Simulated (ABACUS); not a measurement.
# BeTe (F-43m) in ABACUS: equation of state

Aim: energy against volume of BeTe in PBE, for its equilibrium volume and stiffness.

Program: ABACUS 3.10.1. These are calculated values, not measurements. Logs are shortened: lines on timing, memory, paths and dates and some standing lists are left out, and cuts for length are marked.

## Step 1: Starting point

The structure is cubic, space group F-43m (No. 216). The conventional cell has a = 5.540 Å, b = 5.540 Å, c = 5.540 Å, α = 90.00°, β = 90.00°, γ = 90.00°. Around Te (site symmetry -43m) lie 4 Be at 2.40 Å. Be (site symmetry -43m) has 4 Te at 2.40 Å as nearest neighbours.

## Step 2: Equation of state, PBE, 19.98 Å³/atom (volume scaled by 0.94)

The input, INPUT:

```
INPUT_PARAMETERS
suffix              BeTe
calculation         scf
basis_type          pw
pseudo_dir          ./
symmetry            1
dft_functional      pbe
ecutwfc             89
pseudo_rcut         10
nspin               1
nbands              14
ks_solver           dav
smearing_method     fd
smearing_sigma      0.00367493
scf_thr             1e-08
scf_nmax            100
mixing_type         broyden
mixing_beta         0.7
cal_force           1
cal_stress          1
kpar                4
```

The input, STRU:

```
ATOMIC_SPECIES
Te 127.6000 Te.upf
Be 9.0122 Be.upf

LATTICE_CONSTANT
1.8897261246

LATTICE_VECTORS
0.0000000000 2.7134535211 2.7134535211
2.7134535211 0.0000000000 2.7134535211
2.7134535211 2.7134535211 0.0000000000

ATOMIC_POSITIONS
Direct

Te
0.0
1
0.7500000000 0.7500000000 0.7500000000 1 1 1

Be
0.0
1
0.0000000000 0.0000000000 0.0000000000 1 1 1
```

The input, KPT:

```
K_POINTS
0
Gamma
8 8 8 0 0 0
```

Potentials or basis: PseudoDojo NC SR 0.4.1 PBE standard, plane waves.

On the command line:

```sh
$ OMP_NUM_THREADS=1 mpirun -np 4 abacus > log
```

running log:

```text
ABACUS v3.10.1

               Atomic-orbital Based Ab-initio Computation at UStc

 ------------------------------------------------------------------------------------

 READING GENERAL INFORMATION
                           global_out_dir = OUT.BeTe/
                           global_in_card = INPUT
                               pseudo_dir = ./
                              orbital_dir =
                                    DSIZE = 4
                                    GSIZE = 1

 READING UNITCELL INFORMATION
                                    ntype = 2
                  lattice constant (Bohr) = 1.88973
              lattice constant (Angstrom) = 1

 READING ATOM TYPE 1
                               atom label = Te
                      L=0, number of zeta = 1
                      L=1, number of zeta = 1
                      L=2, number of zeta = 1
             number of atom for this type = 1

 READING ATOM TYPE 2
                               atom label = Be
                      L=0, number of zeta = 1
                      L=1, number of zeta = 1
                      L=2, number of zeta = 1
             number of atom for this type = 1

                        TOTAL ATOM NUMBER = 2
DIRECT COORDINATES
    atom                   x                   y                   z     mag                  vx                  vy                  vz
taud_Te1            0.7500000000        0.7500000000        0.7500000000  0.0000        0.0000000000        0.0000000000        0.0000000000
taud_Be1            0.0000000000        0.0000000000        0.0000000000  0.0000        0.0000000000        0.0000000000        0.0000000000

                          Volume (Bohr^3) = 269.646
                             Volume (A^3) = 39.9573

 Lattice vectors: (Cartesian coordinate: in unit of a_0)
                   +0            +2.71345            +2.71345
             +2.71345                  +0            +2.71345
             +2.71345            +2.71345                  +0
 Reciprocal vectors: (Cartesian coordinate: in unit of 2 pi/a_0)
            -0.184267           +0.184267           +0.184267
            +0.184267           -0.184267           +0.184267
            +0.184267           +0.184267           -0.184267
 The esolver type has been set to : ksdft_pw

                PAO radial cut off (Bohr) = 10

 Read in pseudopotential file is Te.upf
                     pseudopotential type = NC
          exchange-correlation functional = PBE
                 nonlocal core correction = 1
                        valence electrons = 16
                                     lmax = 2
                           number of zeta = 3
                     number of projectors = 6
                           L of projector = 0
[... 5 lines left out ...]
                PAO radial cut off (Bohr) = 10

 Read in pseudopotential file is Be.upf
                     pseudopotential type = NC
          exchange-correlation functional = PBE
                 nonlocal core correction = 0
                        valence electrons = 4
                                     lmax = 1
                           number of zeta = 2
                     number of projectors = 4
                           L of projector = 0
                           L of projector = 0
                           L of projector = 1
                           L of projector = 1
     initial pseudo atomic orbital number = 11

 SETUP THE ELECTRONS NUMBER
            electron number of element Te = 16
      total electron number of element Te = 16
            electron number of element Be = 4
      total electron number of element Be = 4
            AUTOSET number of electrons:  = 20
                           occupied bands = 10
                                   NBANDS = 14
                                   NLOCAL = 18

%%%%%%%%%%%%%%%%%%%%%%%%%%%%%%%%%%%%%%%%%%%%%%%%%%%%%%%%%%%%%%%%%%%%%%%%%%%%%%%%%%%%%%%%%%%%%%%%%%%%%%%%%%
 Warning: the number of valence electrons in pseudopotential > 6 for Te: [Kr] 4d10 5s2 5p4
 Warning: the number of valence electrons in pseudopotential > 2 for Be: [He] 2s2
 Pseudopotentials with additional electrons can yield (more) accurate outcomes, but may be less efficient.
 If you're confident that your chosen pseudopotential is appropriate, you can safely ignore this warning.
%%%%%%%%%%%%%%%%%%%%%%%%%%%%%%%%%%%%%%%%%%%%%%%%%%%%%%%%%%%%%%%%%%%%%%%%%%%%%%%%%%%%%%%%%%%%%%%%%%%%%%%%%%

 SETUP THE PLANE WAVE BASIS
 energy cutoff for charge/potential (unit:Ry) = 356
            fft grid for charge/potential = [ 45, 45, 45 ]
                        fft grid division = [ 1, 1, 1 ]
        big fft grid for charge/potential = [ 45, 45, 45 ]
                                     nbxx = 91125
                                     nrxx = 91125

 SETUP PLANE WAVES FOR CHARGE/POTENTIAL
                    number of plane waves = 30731
                         number of sticks = 1285

 PARALLEL PW FOR CHARGE/POTENTIAL
     PROC   COLUMNS(POT)             PW
        1           1285          30731
 --------------- sum -------------------
        1           1285          30731
                            number of |g| = 320
                                  max |g| = 32.1887
                                  min |g| = 0

----------- Double Check Mixing Parameters Begin ------------
mixing_type: broyden
mixing_beta: 0.7
mixing_gg0: 1
mixing_gg0_min: 0.1
mixing_ndim: 8
----------- Double Check Mixing Parameters End ------------

 LATTICE VECTORS: (CARTESIAN COORDINATE: IN UNIT OF A0)
                   +0            +2.71345            +2.71345
             +2.71345                  +0            +2.71345
             +2.71345            +2.71345                  +0
                       right hand lattice = 1
                                   NORM_A = 3.8374
                                   NORM_B = 3.8374
                                   NORM_C = 3.8374
                           ALPHA (DEGREE) = 60
[... 20 lines left out ...]
                                       S1 = 6
                                       S3 = 0
                                       S4 = 6
                                       S6 = 0
                              POINT GROUP = T_d
                                       C2 = 3
                                       C3 = 8
                                       C4 = 0
                                       C6 = 0
                                       S1 = 6
                                       S3 = 0
                                       S4 = 6
                                       S6 = 0
               POINT GROUP IN SPACE GROUP = T_d

 SETUP K-POINTS
                                    nspin = 1
                   Input type of k points = Monkhorst-Pack(Gamma)
                                   nkstot = 512
                       right hand lattice = 1
(for reciprocal lattice: )
                             BRAVAIS TYPE = 2
                     BRAVAIS LATTICE NAME = 02. Cubic I (body-centered)
                                    ibrav = 2
                       right hand lattice = 1
(for k-lattice: )
                             BRAVAIS TYPE = 2
                     BRAVAIS LATTICE NAME = 02. Cubic I (body-centered)
                                    ibrav = 2
                       right hand lattice = 1
                        ROTATION MATRICES = 48
                               nkstot_ibz = 29
K-POINTS REDUCTION ACCORDING TO SYMMETRY
     IBZ    DIRECT_X    DIRECT_Y    DIRECT_Z  WEIGHT  ibz2bz
       1  0.00000000  0.00000000  0.00000000  0.0020       0
       2  0.12500000  0.12500000  0.12500000  0.0156       1
       3  0.25000000  0.25000000  0.25000000  0.0156       2
       4  0.37500000  0.37500000  0.37500000  0.0156       3
       5  0.50000000  0.50000000  0.50000000  0.0078       4
       6  0.12500000  0.12500000  0.00000000  0.0117       9
[... 21 lines left out ...]
      28 -0.12500000  0.50000000  0.37500000  0.0234     101
      29  0.50000000  0.25000000 -0.25000000  0.0117     166

                               nkstot now = 29
[... K-POINTS DIRECT COORDINATES: 29 rows ...]

           k-point number in this process = 8
       minimum distributed K point number = 7
[... stars of the k points ...]

[... K-POINTS CARTESIAN COORDINATES: 8 rows ...]

[... K-POINTS DIRECT COORDINATES: 8 rows ...]

 SETUP PLANE WAVES FOR WAVE FUNCTIONS
     energy cutoff for wavefunc (unit:Ry) = 89
              fft grid for wave functions = [ 45, 45, 45 ]
                    number of plane waves = 4573
                         number of sticks = 361

 PARALLEL PW FOR WAVE FUNCTIONS
     PROC   COLUMNS(POT)             PW
        1            361           4573
 --------------- sum -------------------
        1            361           4573

 SETUP NONLOCAL PSEUDOPOTENTIALS IN PLANE WAVE BASIS
 Te non-local projectors:
 projector 1 L=0
 projector 2 L=0
 projector 3 L=1
 projector 4 L=1
 projector 5 L=2
 projector 6 L=2
 Be non-local projectors:
 projector 1 L=0
 projector 2 L=0
 projector 3 L=1
 projector 4 L=1
      TOTAL NUMBER OF NONLOCAL PROJECTORS = 26

 Init Non-Local PseudoPotential table :
 Init Non-Local-Pseudopotential done.

                                     npwx = 3839

 Make real space PAO into reciprocal space.
       max mesh points in Pseudopotential = 1001
     dq(describe PAO in reciprocal space) = 0.01
                                    max q = 1136

 number of pseudo atomic orbitals for Te is 3
WARNING: norm of atomic wavefunction # 3 of atomic type Te is 0.999974, renormalized

 number of pseudo atomic orbitals for Be is 2
WARNING: norm of atomic wavefunction # 2 of atomic type Be is 0.999955, renormalized

 -------------------------------------------
 SELF-CONSISTENT
 -------------------------------------------
                                 init_chg = atomic

 PW ALGORITHM --------------- ION=   1  ELEC=   1--------------------------------
 Notice: Threshold on eigenvalues was too large.
 hsover_error=0.2 > DRHO=0.0492872
 Origin diag ethr = 0.01
 New diag ethr = 0.000246436

 Density error is 0.0497924831577
                          Error Threshold = 0.000246435849695
----------------------------------------------------------
     Energy           Rydberg                 eV
----------------------------------------------------------
 E_KohnSham     -237.6643319513      -3233.5891259011
 E_Harris       -237.4199139316      -3230.2636481399
 E_Fermi        0.7294643259         9.9248713206
----------------------------------------------------------
[... 51 lines left out ...]
 Density error is 6.56065952281e-09
                          Error Threshold = 9.59539875094e-10
----------------------------------------------------------
     Energy           Rydberg                 eV
----------------------------------------------------------
 E_KohnSham     -237.6697273533      -3233.6625341109
 E_KS(sigma->0) -237.6697273532      -3233.6625341104
 E_Harris       -237.6695976854      -3233.6607698884
 E_band         -30.9617462163       -421.2561685720
 E_one_elec     -109.2214765914      -1486.0344256163
 E_Hartree      57.3981168555        780.9414437043
 E_xc           -54.2342902588       -737.8953745051
 E_Ewald        -131.6120773585      -1790.6741776929
 E_entropy(-TS) -0.0000000001        -0.0000000009
 E_descf        0.0000000000         0.0000000000
 E_exx          0.0000000000         0.0000000000
 E_Fermi        0.7502392231         10.2075282972
----------------------------------------------------------

 charge density convergence is achieved
 final etot is -3233.6625341 eV
 EFERMI = 10.207528297 eV

 STATE ENERGY(eV) AND OCCUPATIONS    NSPIN == 1
 1/8 kpoint (Cartesian) = 0.0000 0.0000 0.0000 (3839 pws)
       1       -90.7868     0.00390625
       2       -27.2059     0.00390625
       3       -27.2059     0.00390625
       4       -27.2059     0.00390625
       5       -27.1871     0.00390625
       6       -27.1871     0.00390625
       7       -3.72561     0.00390625
       8        9.36340     0.00390625
       9        9.36340     0.00390625
      10        9.36340     0.00390625
      11        12.9096    1.32262e-26
      12        12.9096    1.32262e-26
      13        12.9096    1.32262e-26
      14        14.0530    1.55055e-36
[... 66 lines left out ...]
       1       -90.7868      0.0234375
       2       -27.2062      0.0234375
       3       -27.2043      0.0234375
       4       -27.2043      0.0234375
       5       -27.1876      0.0234375
       6       -27.1865      0.0234375
       7       -3.49599      0.0234375
       8        8.22117      0.0234375
       9        8.56022      0.0234375
      10        8.56022      0.0234375
      11        12.4943    3.21395e-22
      12        14.0483    1.02283e-35
      13        14.0483    1.02283e-35
      14        14.9910    6.62681e-44

[... levels at 2 further k points ...]

------------------------------------------------------------------------------------------
 TOTAL-FORCE (eV/Angstrom)
------------------------------------------------------------------------------------------
                       Te1         0.0000000000         0.0000000000         0.0000000000
                       Be1         0.0000000000         0.0000000000         0.0000000000
------------------------------------------------------------------------------------------

----------------------------------------------------------------
 TOTAL-STRESS (KBAR)
----------------------------------------------------------------
        96.0206035597        -0.0000000000         0.0000000000
        -0.0000000000        96.0206035597         0.0000000000
        -0.0000000000         0.0000000000        96.0206035597
----------------------------------------------------------------
 TOTAL-PRESSURE: 96.020604 KBAR

 --------------------------------------------
 !FINAL_ETOT_IS -3233.6625341108815519 eV
 --------------------------------------------
```

Wall time 3.4 s (4 MPI ranks of AMD EPYC 9R45 (Zen 5), shared host); peak memory 0.36 GiB.

Results:

```yaml
Free_energy: -3233.6625 eV
Pressure: 9.6 GPa
Band_gap_on_the_k_mesh: 1.70 eV, indirect (least direct gap 3.55 eV)
```

Caveat: spin-orbit coupling is left out, which moves the levels of the heavy elements.

## Step 3: Equation of state, PBE, 20.40 Å³/atom (volume scaled by 0.96)

INPUT is that of step 2.

STRU: that of step 2 with these lines changed.

```diff
@@ -8,5 +8,5 @@
 LATTICE_VECTORS
-0.0000000000 2.7134535211 2.7134535211
-2.7134535211 0.0000000000 2.7134535211
-2.7134535211 2.7134535211 0.0000000000
+0.0000000000 2.7325629784 2.7325629784
+2.7325629784 0.0000000000 2.7325629784
+2.7325629784 2.7325629784 0.0000000000
```

KPT is that of step 2.

Potentials or basis: PseudoDojo NC SR 0.4.1 PBE standard, plane waves.

On the command line:

```sh
$ OMP_NUM_THREADS=1 mpirun -np 4 abacus > log
```

Run time: 3.4 s. Hardware: 4 MPI ranks of AMD EPYC 9R45 (Zen 5), shared host; peak memory 0.36 GiB.

It converged, with:

* Free energy: -3233.7085 eV
* Pressure: 7.7 GPa
* Band gap on the k mesh: 1.76 eV, indirect (least direct gap 3.57 eV)

Caveat: spin-orbit coupling is left out, which moves the levels of the heavy elements.

## Step 4: Equation of state, PBE, 20.83 Å³/atom (volume scaled by 0.98)

INPUT is that of step 3.

STRU: that of step 3 with these lines changed.

```diff
@@ -8,5 +8,5 @@
 LATTICE_VECTORS
-0.0000000000 2.7325629784 2.7325629784
-2.7325629784 0.0000000000 2.7325629784
-2.7325629784 2.7325629784 0.0000000000
+0.0000000000 2.7514088358 2.7514088358
+2.7514088358 0.0000000000 2.7514088358
+2.7514088358 2.7514088358 0.0000000000
```

KPT is that of step 3.

On the command line:

```sh
$ OMP_NUM_THREADS=1 mpirun -np 4 abacus > log
```

It took 3.1 s on 4 MPI ranks of AMD EPYC 9R45 (Zen 5), shared host; peak memory 0.36 GiB.

Results (log left out):

```
Free energy            : -3233.7449 eV
Pressure               : 6.0 GPa
Band gap on the k mesh : 1.81 eV, indirect (least direct gap 3.59 eV)
```

Caveat: spin-orbit coupling is left out, which moves the levels of the heavy elements.

## Step 5: Equation of state, PBE, 21.25 Å³/atom

INPUT is that of step 4.

STRU: that of step 4 with these lines changed.

```diff
@@ -8,5 +8,5 @@
 LATTICE_VECTORS
-0.0000000000 2.7514088358 2.7514088358
-2.7514088358 0.0000000000 2.7514088358
-2.7514088358 2.7514088358 0.0000000000
+0.0000000000 2.7700000000 2.7700000000
+2.7700000000 0.0000000000 2.7700000000
+2.7700000000 2.7700000000 0.0000000000
```

KPT is that of step 4.

On the command line:

```sh
$ OMP_NUM_THREADS=1 mpirun -np 4 abacus > log
```

Wall time 3.2 s (4 MPI ranks of AMD EPYC 9R45 (Zen 5), shared host); peak memory 0.36 GiB.

Results (log left out):

* Free energy: -3233.7727 eV
* Pressure: 4.5 GPa
* Band gap on the k mesh: 1.87 eV, indirect (least direct gap 3.61 eV)

Caveat: spin-orbit coupling is left out, which moves the levels of the heavy elements.

## Step 6: Equation of state, PBE, 21.68 Å³/atom (volume scaled by 1.02)

INPUT is that of step 5.

STRU: that of step 5 with these lines changed.

```diff
@@ -8,5 +8,5 @@
 LATTICE_VECTORS
-0.0000000000 2.7700000000 2.7700000000
-2.7700000000 0.0000000000 2.7700000000
-2.7700000000 2.7700000000 0.0000000000
+0.0000000000 2.7883449055 2.7883449055
+2.7883449055 0.0000000000 2.7883449055
+2.7883449055 2.7883449055 0.0000000000
```

KPT is that of step 5.

Potentials or basis: PseudoDojo NC SR 0.4.1 PBE standard, plane waves.

On the command line:

```sh
$ OMP_NUM_THREADS=1 mpirun -np 4 abacus > log
```

It took 3.4 s on 4 MPI ranks of AMD EPYC 9R45 (Zen 5), shared host; peak memory 0.36 GiB.

The run converged. Its results:

| Quantity | Value |
| --- | --- |
| Free energy | -3233.7926 eV |
| Pressure | 3.0 GPa |
| Band gap on the k mesh | 1.92 eV, indirect (least direct gap 3.62 eV) |

Caveat: spin-orbit coupling is left out, which moves the levels of the heavy elements.

## Step 7: Equation of state, PBE, 22.10 Å³/atom (volume scaled by 1.04)

INPUT is that of step 6.

STRU: that of step 6 with these lines changed.

```diff
@@ -8,5 +8,5 @@
 LATTICE_VECTORS
-0.0000000000 2.7883449055 2.7883449055
-2.7883449055 0.0000000000 2.7883449055
-2.7883449055 2.7883449055 0.0000000000
+0.0000000000 2.8064515486 2.8064515486
+2.8064515486 0.0000000000 2.8064515486
+2.8064515486 2.8064515486 0.0000000000
```

KPT is that of step 6.

On the command line:

```sh
$ OMP_NUM_THREADS=1 mpirun -np 4 abacus > log
```

It took 3.4 s on 4 MPI ranks of AMD EPYC 9R45 (Zen 5), shared host; peak memory 0.36 GiB.

The run converged. Its results:

```
Free energy            : -3233.8054 eV
Pressure               : 1.8 GPa
Band gap on the k mesh : 1.96 eV, indirect (least direct gap 3.64 eV)
```

Caveat: spin-orbit coupling is left out, which moves the levels of the heavy elements.

## Step 8: Equation of state, PBE, 22.53 Å³/atom (volume scaled by 1.06)

INPUT is that of step 7.

STRU: that of step 7 with these lines changed.

```diff
@@ -8,5 +8,5 @@
 LATTICE_VECTORS
-0.0000000000 2.8064515486 2.8064515486
-2.8064515486 0.0000000000 2.8064515486
-2.8064515486 2.8064515486 0.0000000000
+0.0000000000 2.8243275181 2.8243275181
+2.8243275181 0.0000000000 2.8243275181
+2.8243275181 2.8243275181 0.0000000000
```

KPT is that of step 7.

On the command line:

```sh
$ OMP_NUM_THREADS=1 mpirun -np 4 abacus > log
```

Run time: 3.2 s. Hardware: 4 MPI ranks of AMD EPYC 9R45 (Zen 5), shared host; peak memory 0.36 GiB.

Results (log left out):

| Property | Result |
| --- | --- |
| Free energy | -3233.8117 eV |
| Pressure | 0.6 GPa |
| Band gap on the k mesh | 2.01 eV, indirect (least direct gap 3.65 eV) |

Caveat: spin-orbit coupling is left out, which moves the levels of the heavy elements.

## Step 9: Equation of state, PBE

Potentials or basis: PseudoDojo NC SR 0.4.1 PBE standard, plane waves.

This step only gathers the single runs of the series.

What came out:

```
Equilibrium volume : 22.77 Å³/atom (rough: see the caveat)
Bulk modulus       : 57 GPa (rough)
```

Energy against volume, from the lowest point:
```csv
volume (Å³/atom),energy (meV/atom)
19.979,74.57
20.404,51.59
20.829,33.37
21.254,19.48
21.679,9.52
22.104,3.13
22.529,0.00
```

Caveat: the minimum lies near or beyond the end of the volumes run. Spin-orbit coupling is left out, which matters for the levels of Te.
